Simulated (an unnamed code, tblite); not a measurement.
NaAsF$_{6}$: GFN2-xTB, run from Python

These are simulated results from tblite 0.8.0, not measurements. The cell began as a database structure and was relaxed with r2SCAN in plane waves (unnamed code). It may be hypothetical. All runs are without spin polarisation.

It is trigonal, R-3 (No. 148); conventional cell a = 5.154 Å, c = 14.151 Å, 13.56 Å³ an atom. Na has 6 F at 2.29 Å; As has 6 F at 1.74 Å; F has 1 As at 1.74 Å and 1 Na at 2.29 Å.

tblite solves periodic systems at the zone centre alone, so the script builds a cluster of 2×2×1 conventional cells (96 atoms), which folds in a coarse mesh of k points.

Input script:

```python
import json
from ase import Atoms
from ase.build import make_supercell
from ase.units import Bohr, GPa, Hartree
from tblite.interface import Calculator

atoms = Atoms(['Na', 'As', 'F', 'F', 'F', 'F', 'F', 'F'],
              cell=[[2.577052, 1.487862, 4.716992], [-2.577052, 1.487862, 4.716992], [-0.0, -2.975724, 4.716992]],
              scaled_positions=[[0.5, 0.5, 0.5], [-0.0, 0.0, -0.0], [0.340591, 0.08207, 0.7906], [0.7906, 0.340591, 0.08207], [0.08207, 0.7906, 0.340591], [0.659409, 0.91793, 0.2094], [0.2094, 0.659409, 0.91793], [0.91793, 0.2094, 0.659409]],
              pbc=True)
cluster = make_supercell(atoms, [[0, 2, -2], [2, -2, 0], [-1, -1, -1]])
calc = Calculator('GFN2-xTB', cluster.numbers, cluster.positions / Bohr, lattice=cluster.cell[:] / Bohr, periodic=cluster.pbc)
calc.set('temperature', 0.02 / Hartree)
calc.set('max-iter', 150)
res = calc.singlepoint()
levels = res.get('orbital-energies') * Hartree
nv = round(res.get('orbital-occupations').sum() / 2)
cells = len(cluster) // len(atoms)
out = {'energy_per_cell': res.get('energy') * Hartree / cells, 'homo': levels[nv - 1], 'lumo': levels[nv],
       'stress': (-res.get('virial') * Hartree / cluster.get_volume() / GPa).tolist(), 'charges': res.get('charges')[:len(atoms)].tolist(), 'electrons': 2 * nv / cells}
json.dump(out, open('results.json', 'w'))
for key, value in out.items():
    print(key, value)
```

Command: `python run.py`.

Output:

```
------------------------------------------------------------
  cycle        total energy    energy error   density error
------------------------------------------------------------
      1     -368.2947954190  -3.6853922E+02   4.0987270E-01
      2     -374.7977913275  -6.5029959E+00   1.9784018E-01
      3     -375.3944031138  -5.9661179E-01   1.0697808E-01
      4     -375.4603384150  -6.5935301E-02   1.1514960E-01
      5     -375.4900163346  -2.9677920E-02   9.2288885E-02
      6     -375.5704807760  -8.0464441E-02   2.7634720E-02
      7     -375.5719083382  -1.4275622E-03   1.6957636E-02
      8     -375.5774405306  -5.5321924E-03   1.0157663E-02
      9     -375.5796145588  -2.1740282E-03   5.1192916E-04
     10     -375.5796238687  -9.3099468E-06   2.2928582E-04
     11     -375.5796245854  -7.1661680E-07   8.9008176E-05
     12     -375.5796250927  -5.0734280E-07   8.6107153E-05
     13     -375.5796252238  -1.3111759E-07   2.3275509E-05
     14     -375.5796252205   3.3231800E-09   1.2057368E-05
------------------------------------------------------------

energy_per_cell -851.6701803968558
homo -14.745105324392007
lumo -6.077982680648456
stress [[-2.760088503165949, -1.948031001168115e-05, 2.0562219103863656e-06], [-1.948031001154322e-05, -2.760115499592733, 6.166167816306123e-06], [2.056221910508596e-06, 6.166167815999765e-06, -3.8618081606804746]]
charges [0.8699943205746967, -0.024356711688550803, -0.14094261482276882, -0.14094196736570552, -0.14094214739061495, -0.14094560278814883, -0.14094649233778056, -0.14094615741760141]
electrons 48.0
```

The cycle table is in hartree for the whole cluster, and the lines after it are in eV (the energy for one cell). The printed stress is in GPa and positive in compression, and the pressure is its mean diagonal.

GFN2-xTB gives a gap of 8.67 eV. On the same cell, plane-wave PBE (unnamed code, 6×6×6 k points and the special points) gives a gap of 5.81 eV and r2SCAN a gap of 6.68 eV; on shared hosts these took about 10 and 22 core-seconds on the 8-atom cell. Semilocal gaps usually lie below measured ones. xTB was fitted to molecules, so gaps, charges and pressures of solids can be far off, and the gap also depends on the size of the cluster.

The same script was run on cells scaled at fixed shape and fractional coordinates:

```csv
volume (Å³/atom),energy (meV/atom),"pressure (GPa, positive in compression)",gap (eV)
11.94,1.9,4.45,9.67
12.75,-8.5,-0.04,9.13
13.56,0.0,-3.13,8.67
14.38,21.8,-5.33,8.12
15.19,53.1,-6.87,7.27
```

A Birch-Murnaghan fit puts the minimum at 12.75 Å³/atom, 6.0 % below the given cell, with a bulk modulus of 58 GPa at fixed shape.

xTB was fitted mostly to molecules, and a small cluster samples few k points, so gaps, pressures and kinks along a curve can be far from a solid's.

The runs are scalar-relativistic, without spin-orbit coupling.
